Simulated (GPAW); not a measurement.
Runs of GPAW 26.7.0 on Al2O3 (Corundum). It takes space group R-3c (No. 167, trigonal). The conventional cell has a = 4.760 Å, b = 4.760 Å, c = 12.996 Å, α = 90.00°, β = 90.00°, γ = 120.00°. Al (site symmetry 3) is surrounded by 6 O at 1.85 to 1.97 Å. O (site symmetry 2) is surrounded by 4 Al at 1.85 to 1.97 Å. 

| task | level | potentials or basis | cell | k mesh | cutoff (eV) | smearing | kernel | eta | response ecut | scissors | maxiter | gap on the mesh (eV) | pressure (GPa) | largest force (eV/Å) |
| --- | --- | --- | --- | --- | --- | --- | --- | --- | --- | --- | --- | --- | --- | --- |
| optical spectrum | PBEsol | PAW data sets generated in the run's folder for this functional, pw | as given | 6 × 6 × 6 | 550 | fermi-dirac 0.001 eV | Bootstrap | 0.15 eV | 50 eV | 0.5 eV | 150 | 6.10 | - | - |
| single point | LDA | the program's PAW data sets (release 1.2.1) made for this functional, pw | as given | 6 × 6 × 6 | 600 | fermi-dirac 0.05 eV | - | - | - | - | 80 | (a) | -9.5 | 0.12 |
| dielectric tensor | PBEsol | PAW data sets generated in the run's folder for this functional, pw | as given | 6 × 6 × 6 | 550 | fermi-dirac 0.001 eV | - | - | 80 eV | - | 150 | 6.10 | - | - |
| single point | PBE | GPAW PAW data sets (gpaw-data 1.2.1), pw | atoms moved at random, drawn with an rms of 0.05 Å | 7 × 7 × 7 | 800 | fermi-dirac 0.05 eV | - | - | - | - | 150 | 6.10 | 10.6 | 1.35 |

Alike in all rows: no spin polarisation.

Problem. Fill in the values left out.

Solution. (a) 6.17.

Caveats: the long-wavelength limit can be off by a per cent or two (some runs); spectra need much finer meshes, so this one isn't converged (some runs); independent-particle spectra lack excitons (some runs); the cutoff is short for stress and forces, so pressures can be off by a GPa or more (some runs); an odd mesh through Γ misses points on the zone boundary, where band edges often lie (some runs).

Cost: 4 timed runs behind this (inputs of 10 atoms) took 1.9 to 23 min of wall time each, on one thread of Arm Neoverse V1. For example: LDA single point, 1.9 min; PBE single point, 16 min. The times give a sense of scale, and aren't a controlled comparison. The hosts were shared with other jobs.
